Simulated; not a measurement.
# TiO2 (Pbcn): further runs, part 2 of 2

### Step 3. Band structure, r2SCAN+U

Input file input.yaml:

```yaml
crystal:
  lattice:
    - [4.54534955, 0.0, 0.0]
    - [0.0, 5.51961944, 0.0]
    - [0.0, 0.0, 4.90919686]
  atoms:
    - { symbol: Ti, position: [0.0, 0.17299093, 0.75] }
    - { symbol: Ti, position: [0.5, 0.32700907, 0.25] }
    - { symbol: Ti, position: [0.0, 0.82700907, 0.25] }
    - { symbol: Ti, position: [0.5, 0.67299093, 0.75] }
    - { symbol: O, position: [0.27145062, 0.38172464, 0.91864908] }
    - { symbol: O, position: [0.77145062, 0.11827536, 0.08135092] }
    - { symbol: O, position: [0.22854938, 0.11827536, 0.41864908] }
    - { symbol: O, position: [0.72854938, 0.38172464, 0.58135092] }
    - { symbol: O, position: [0.27145062, 0.61827536, 0.41864908] }
    - { symbol: O, position: [0.77145062, 0.88172464, 0.58135092] }
    - { symbol: O, position: [0.22854938, 0.88172464, 0.91864908] }
    - { symbol: O, position: [0.72854938, 0.61827536, 0.08135092] }
hamiltonian:
  xc: r2scan
  pseudopotentials: { kind: paw }
  hubbard: { sites: [{ species: Ti, l: d, u_eff: 3.0 }] }
kpoints:
  mp_grid: { grid: [6, 5, 6] }
  band_path:
    path:
      - [[0.0, 0.0, 0.0], [-0.5, 0.0, 0.0], [-0.5, 0.0, -0.5], [0.0, 0.0, -0.5], [0.0, 0.0, 0.0], [0.0, -0.5, 0.0], [-0.5, -0.5, 0.0], [-0.5, -0.5, -0.5], [0.0, -0.5, -0.5], [0.0, -0.5, 0.0]]
      - [[0.0, 0.0, -0.5], [0.0, -0.5, -0.5]]
      - [[-0.5, -0.5, 0.0], [-0.5, 0.0, 0.0]]
      - [[-0.5, 0.0, -0.5], [-0.5, -0.5, -0.5]]
    npoints: 10
scf:
  occupations: { method: fermi_dirac, width: 0.05 }
  n_extra_bands: 30
output:
  forces: true
  stress: true
  eigenvalues: true
  fatbands: false
```

Potentials or basis: built-in PAW.

On the command line:

```console
> dft run input.yaml --threads 4 --pin off --max-ram 11264MiB --backend cpu --events-out ev --progress --plain --runs-dir out
```

Output:

```text
Warning: RAYON_NUM_THREADS=4 ignored (pool sized by the plan → 4); use --threads N
Ti: projections on atomic orbitals take those of the free atom [Ne] 3s2 3p6 3d2 4s2, of charge +0.00 (hamiltonian.pseudopotentials.projection_atoms); the dataset's partial waves leave at most 4.1e-7 of an orbital's norm unspanned inside its sphere
O: projections on atomic orbitals take those of the free atom [He] 2s2 2p4, of charge +0.00 (hamiltonian.pseudopotentials.projection_atoms); the dataset's partial waves leave at most 1.9e-8 of an orbital's norm unspanned inside its sphere
scf.n_extra_bands = 30 over 48 filled bands (N_el = 96.0): the run solves 78 bands
Engine: dft, aarch64-unknown-linux-gnu
Pseudopotentials: kind: paw
Pseudopotential: Ti, paw, valence charge 12, recommended cutoff 500 eV (meta_gga), Ti.paw
Pseudopotential: O, paw, valence charge 6, recommended cutoff 500 eV (meta_gga), O.paw
Functional definition: r2SCAN
  parameter k0 = 0.174
  parameter k1 = 0.065
  parameter a1 = 4.9479
  exchange = r2scan_x(k0 = k0, k1 = k1, a1 = a1)
  correlation = r2scan_c
Crystal: 12 atoms, lattice volume = 123.165 Å³
Basis set: ecut = 500 eV, 3117 PW (Γ), exchange–correlation on 144×180×144 points (64 copies of the dense FFT grid, shifted against one another)
Bands: 78, of which v1, the nominal top of the filled ones, is band 48 counted from 1 (47 counted from 0)
Symmetry: 8 space group operations
Space group: Pbcn (ITA 60), of the structure as read, at distance tolerance 5.0e-5 Å
k-points: 48 of 180
Non-local potential: Ti, projectors of the file, l = 0: 3, l = 1: 2, l = 2: 3, l = 3: 1
Non-local potential: O, projectors of the file, l = 0: 2, l = 1: 2, l = 2: 1
PAW form: soft (Blöchl's): semilocal exchange-correlation on the pseudo side does not see the compensation charge
PAW frozen core: Ti, regenerated for the run's functional (the file was generated under x = pbe(κ = 0.804, μ = 0.2195149727645171), c = pbe(β = 0.06672455060314922))
PAW frozen core: O, regenerated for the run's functional (the file was generated under x = pbe(κ = 0.804, μ = 0.2195149727645171), c = pbe(β = 0.06672455060314922))
PAW one-centre angular grid: Ti, 590 points (default); XC on 160 Gauss nodes
PAW one-centre angular grid: O, 302 points (default); XC on 160 Gauss nodes
Initial density: superposition of atomic densities (chi_scale 0.1, normalization cell, long waves of neutral atoms under a Hubbard term (reshape's long-wave potential 0.00 eV rms, cloud 2.26 Å wide))
Initial wavefunctions: pseudopotential atomic-orbital guess
Functional: x = r2scan, c = r2scan; τ floored in thin density (d = 2e-4 eV/Å³)
SCF iter   1: F=—  HF=-14576.236090 eV  |F-HF|=—  |Δ(HF+E_count)|=         —  Δρ=1.03e-1  dr2=1.36e1  dr2_τ=2.01e0  ethr=3.10e-3  ⟨swp⟩=5.0  Hψ=14633  notcnv=0  defer=309
preconditioner: auto → Resta (q_TF=auto, 2.617 Å⁻¹)  ε∞=4.0  [insulator: Δε(μ)=4.385 eV  Ē_g=15.437 eV  σ=0.050 eV  W_gap=1.00  n_scr=34 (ndim 8)  ℏωp=26.8 eV  f_vac=0.000  D(μ)=0.00/eV (n_scr^D=0)  ε∞_Penn≈4.0]
SCF iter   2: F=—  HF=-14575.226103 eV  |F-HF|=—  |Δ(HF+E_count)|=    1.01e0  Δρ=5.54e-2  dr2=2.02e0  dr2_τ=8.36e-1  ethr=3.10e-3  ⟨swp⟩=2.2  Hψ=6161  notcnv=0  defer=1158
SCF iter   3: F=—  HF=-14575.300444 eV  |F-HF|=—  |Δ(HF+E_count)|=   7.43e-2  Δρ=2.60e-2  dr2=5.37e-1  dr2_τ=3.60e-2  ethr=2.10e-3  ⟨swp⟩=2.5  Hψ=4067  notcnv=0  defer=1158
SCF iter   4: F=—  HF=-14575.470927 eV  |F-HF|=—  |Δ(HF+E_count)|=   1.70e-1  Δρ=6.80e-3  dr2=4.47e-2  dr2_τ=4.62e-3  ethr=5.60e-4  ⟨swp⟩=2.5  Hψ=4359  notcnv=0  defer=1156
SCF iter   5: F=—  HF=-14575.474467 eV  |F-HF|=—  |Δ(HF+E_count)|=   3.54e-3  Δρ=1.83e-3  dr2=5.02e-3  dr2_τ=2.21e-4  ethr=4.66e-5  ⟨swp⟩=2.2  Hψ=4114  notcnv=0  defer=1156
SCF iter   6: F=—  HF=-14575.474143 eV  |F-HF|=—  |Δ(HF+E_count)|=   3.24e-4  Δρ=4.59e-4  dr2=2.76e-4  dr2_τ=2.35e-5  ethr=5.23e-6  ⟨swp⟩=2.0  Hψ=3842  notcnv=0  defer=1156
SCF iter   7: F=—  HF=-14575.474126 eV  |F-HF|=—  |Δ(HF+E_count)|=   1.64e-5  Δρ=9.90e-5  dr2=1.20e-5  dr2_τ=2.86e-7  ethr=2.88e-7  ⟨swp⟩=2.0  Hψ=3790  notcnv=0  defer=1151
SCF iter   8: F=—  HF=-14575.474122 eV  |F-HF|=—  |Δ(HF+E_count)|=   3.63e-6  Δρ=1.51e-5  dr2=2.83e-7  dr2_τ=3.55e-8  ethr=1.25e-8  ⟨swp⟩=2.1  Hψ=5730  notcnv=0  defer=1151
SCF iter   9: F=-14575.474122 eV  HF=-14575.474122 eV  |F-HF|=2.56e-9  |Δ(HF+E_count)|=   2.82e-8  Δρ=2.38e-6  dr2=7.75e-9  dr2_τ=9.30e-10  ethr=1.04e-10  ⟨swp⟩=11.6  Hψ=18387  notcnv=0
SCF 1 converged in 9 iterations: F = -14575.474122 eV  dr2 = 7.75e-9
NSCF: frozen V_eff on 124 k-points
SCF converged after 9 iterations
Free energy (F): -14575.474122 eV
Harris-Foulkes:  -14575.474122 eV  (|F-HF|=2.56e-9)
Internal energy: -14575.474122 eV  (E = F + TS)
E sigma→0 (E₀):  -14575.474122 eV
Fermi energy:    10.517296 eV
--- Per-component energies (eV) ---
  E_band       = -855.414400
  E_kinetic    = 2503.055532
  E_local      = -5964.706912  (includes V_loc(G=0)·N_el)
  E_nonlocal   = 380.306389
  E_hartree    = 2254.546166
  E_xc         = -967.154626
  E_vxc        = -1388.002434  (∫ρ·V_xc dr)
  E_hubbard    = 9.505869  (on-site DFT+U / exact-exchange correction)
  E_vhub       = 6.709999  (the Hubbard potential's part of the band-sum identity)
  E_paw        = -5493.084527  (= ΣΔE_a)
  E_vpaw       = -992.950899  (= ΣTr[D̂ρ^β])
  E_aug_tail   = 0.008527  (compensation charges beyond the density's cutoff)
  E_vtau       = 91.071087  (kinetic-family band-sum trace: ∫τ·v_τ [+ j·A + Jᵃ·Aᵃ] dr)
  E_ewald      = -7296.681186
  E_core_change = -1.269356  (= ΣΔE_core)
  E_smearing   = -0.000000  (= −TS)
  E_closure    = -0.000000  (closes the sum)
  Σ components = -14575.474122   (vs F -14575.474122, Δ=0.00e0)
--- Forces (eV/Å), atoms counted from 1 ---
  atom   1  Ti    -0.00000000    -0.13515230     0.00000000
  atom   2  Ti     0.00000000     0.13515230    -0.00000000
  atom   3  Ti     0.00000000     0.13515230     0.00000000
  atom   4  Ti    -0.00000000    -0.13515230    -0.00000000
  atom   5  O      0.06657159     0.12322899     0.02276022
  atom   6  O      0.06657159    -0.12322899    -0.02276022
  atom   7  O     -0.06657159    -0.12322899     0.02276022
  atom   8  O     -0.06657159     0.12322899    -0.02276022
  atom   9  O      0.06657159    -0.12322899     0.02276022
  atom  10  O      0.06657159     0.12322899    -0.02276022
  atom  11  O     -0.06657159     0.12322899     0.02276022
  atom  12  O     -0.06657159    -0.12322899    -0.02276022
  max |Σ_I F_I| component: 2.78e-17 eV/Å
--- Stress (GPa, compression-positive) ---
        1.675589       0.000000       0.000000
        0.000000       0.977723       0.000000
        0.000000       0.000000       2.095984
  P = ⅓ Tr σ = 1.5831 GPa (15.831 kbar)
--- Band table (eV; the first three rows and the last of 48) ---
  k-point 0: bands = ["-50.5634", "-50.5416", "-50.5332", "-50.5274", "-25.8864", "-25.8152", "-25.7812", "-25.7274", "-25.7215", "-25.7012", "-25.6943", "-25.6582", "-25.6244", "-25.6097", "-25.5902", "-25.5884", "-10.0286", "-8.7301", "-8.6391", "-8.4214", "-8.3788", "-8.3232", "-8.2244", "-8.1119", "3.8025", "4.0144", "4.3656", "4.4663", "4.8447", "4.8976", "4.9965", "5.3705", "5.6151", "5.7383", "6.2546", "6.2551", "6.5159", "6.5619", "6.5815", "7.0765", "7.2080", "7.2468", "7.9533", "8.3250", "8.3607", "8.4757", "8.8491", "8.8811", "12.2746", "12.2951", "12.3991", "12.4018", "12.4797", "12.8866", "12.9788", "13.1085", "13.4175", "13.5124", "13.8362", "14.0464", "14.4047", "14.8505", "15.1620", "15.6444", "15.7849", "15.9575", "16.1996", "16.6375", "17.6740", "21.9824", "22.7598", "22.8433", "23.1520", "23.3336", "24.1661", "25.4824", "25.7350", "25.9312"]
  k-point 1: bands = ["-50.5611", "-50.5408", "-50.5337", "-50.5298", "-25.8694", "-25.8304", "-25.7794", "-25.7702", "-25.6943", "-25.6822", "-25.6739", "-25.6536", "-25.6275", "-25.6207", "-25.6042", "-25.5940", "-9.9307", "-8.7482", "-8.6538", "-8.5082", "-8.2982", "-8.2975", "-8.2932", "-8.1388", "3.8857", "4.2495", "4.3772", "4.3986", "4.5091", "4.9022", "5.1059", "5.2821", "5.6553", "5.7150", "6.1334", "6.4332", "6.5320", "6.7567", "6.7587", "6.7606", "7.1282", "7.6595", "7.8175", "8.0429", "8.2504", "8.4937", "8.7441", "8.8448", "12.3752", "12.3815", "12.3968", "12.4307", "12.5303", "12.8255", "13.0690", "13.0988", "13.4976", "13.5643", "13.8024", "14.0763", "14.4034", "14.6163", "14.9340", "15.8793", "15.9028", "15.9587", "16.0908", "16.5679", "17.9827", "22.1290", "22.3700", "22.6945", "23.1257", "23.9075", "23.9289", "24.9248", "26.0846", "26.1217"]
  k-point 2: bands = ["-50.5547", "-50.5391", "-50.5364", "-50.5350", "-25.8499", "-25.8248", "-25.8229", "-25.7427", "-25.7033", "-25.6529", "-25.6516", "-25.6483", "-25.6349", "-25.6348", "-25.6337", "-25.6039", "-9.6588", "-8.9162", "-8.6694", "-8.5968", "-8.3678", "-8.2388", "-8.2299", "-8.2126", "4.0023", "4.0488", "4.4181", "4.5994", "4.7125", "4.9139", "5.0757", "5.2379", "5.5516", "5.8885", "6.0694", "6.2027", "6.5829", "6.6871", "6.9008", "6.9615", "7.1011", "7.3236", "7.7376", "8.0490", "8.1300", "8.5692", "8.6075", "8.7232", "12.2714", "12.3142", "12.5533", "12.5560", "12.8639", "12.9754", "13.0206", "13.2822", "13.5516", "13.6061", "13.6594", "14.0070", "14.3590", "14.5552", "14.5727", "15.4854", "16.0605", "16.2319", "16.2599", "16.3911", "18.8300", "21.1176", "22.4557", "22.9172", "23.3527", "23.6362", "24.3001", "24.7332", "25.5891", "26.0097"]
  k-point 47: bands = ["-50.5395", "-50.5395", "-50.5395", "-50.5395", "-25.8378", "-25.8378", "-25.8378", "-25.8378", "-25.6522", "-25.6522", "-25.6522", "-25.6522", "-25.6130", "-25.6130", "-25.6130", "-25.6130", "-8.8809", "-8.8809", "-8.8809", "-8.8809", "-8.3536", "-8.3536", "-8.3536", "-8.3536", "4.3101", "4.3101", "4.3101", "4.3101", "4.8949", "4.8949", "4.8949", "4.8949", "6.0396", "6.0396", "6.0396", "6.0396", "7.0036", "7.0036", "7.0036", "7.0036", "7.6118", "7.6118", "7.6118", "7.6118", "8.0958", "8.0958", "8.0958", "8.0958", "12.5400", "12.5400", "12.5400", "12.5400", "13.0012", "13.0012", "13.0012", "13.0012", "13.4087", "13.4087", "13.4087", "13.4087", "14.9878", "14.9878", "14.9878", "14.9878", "16.1671", "16.1671", "16.1671", "16.1671", "21.7012", "21.7012", "21.7012", "21.7012", "23.9242", "23.9242", "23.9242", "23.9242", "25.9362", "25.9362"]
Occupation matrices written to <dir>
```

Run time: 37 s. Hardware: 4 threads of Arm Neoverse V1, shared host; peak memory 1.8 GiB.

Results:

| Property | Result |
| --- | --- |
| Free energy | -14575.4741 eV |
| Pressure | 1.6 GPa |
| Largest force | 0.142 eV/Å |
| Band gap on the k mesh | 3.33 eV, indirect (least direct gap 3.39 eV) |
| Band gap along the path | 3.33 eV, indirect (least direct gap 3.39 eV) |

Forces on the atoms (eV/Å):
```
Ti   0.000 -0.135  0.000
Ti   0.000  0.135  0.000
Ti   0.000  0.135  0.000
Ti   0.000 -0.135  0.000
O    0.067  0.123  0.023
O    0.067 -0.123 -0.023
O   -0.067 -0.123  0.023
O   -0.067  0.123 -0.023
O    0.067 -0.123  0.023
O    0.067  0.123 -0.023
O   -0.067  0.123  0.023
O   -0.067 -0.123 -0.023
```

Levels at the corners of the path, in eV from the valence-band top:
| point | band 46 | band 47 | band 48 | band 49 | band 50 | band 51 |
| --- | --- | --- | --- | --- | --- | --- |
| Γ | -0.41 | -0.03 | 0.00 | 3.39 | 3.41 | 3.52 |
| X | -0.45 | -0.24 | -0.24 | 3.78 | 3.78 | 3.97 |
| S | -0.52 | -0.52 | -0.52 | 3.66 | 3.66 | 3.66 |
| Y | -0.39 | -0.31 | -0.31 | 3.33 | 3.33 | 3.76 |
| Γ | -0.41 | -0.03 | 0.00 | 3.39 | 3.41 | 3.52 |
| Z | -1.22 | -0.15 | -0.15 | 3.51 | 3.51 | 3.90 |
| U | -0.55 | -0.36 | -0.36 | 3.64 | 3.64 | 3.72 |
| R | -0.81 | -0.81 | -0.81 | 3.66 | 3.66 | 3.66 |
| T | -0.44 | -0.44 | -0.44 | 3.62 | 3.62 | 3.62 |
| Z | -1.22 | -0.15 | -0.15 | 3.51 | 3.51 | 3.90 |
| Y | -0.39 | -0.31 | -0.31 | 3.33 | 3.33 | 3.76 |
| T | -0.44 | -0.44 | -0.44 | 3.62 | 3.62 | 3.62 |
| U | -0.55 | -0.36 | -0.36 | 3.64 | 3.64 | 3.72 |
| X | -0.45 | -0.24 | -0.24 | 3.78 | 3.78 | 3.97 |
| S | -0.52 | -0.52 | -0.52 | 3.66 | 3.66 | 3.66 |
| R | -0.81 | -0.81 | -0.81 | 3.66 | 3.66 | 3.66 |

Eigenvalues of the final occupation matrices:
```csv
site,spin,trace,eigenvalues
site 1,1,1.03,0.14 0.15 0.17 0.28 0.29
site 2,1,1.03,0.14 0.15 0.17 0.28 0.29
site 3,1,1.03,0.14 0.15 0.17 0.28 0.29
site 4,1,1.03,0.14 0.15 0.17 0.28 0.29
```

Caveat: the PAW data sets come from PBE, with cores solved anew for the run's functional, which leaves a small shift of forces and pressure.
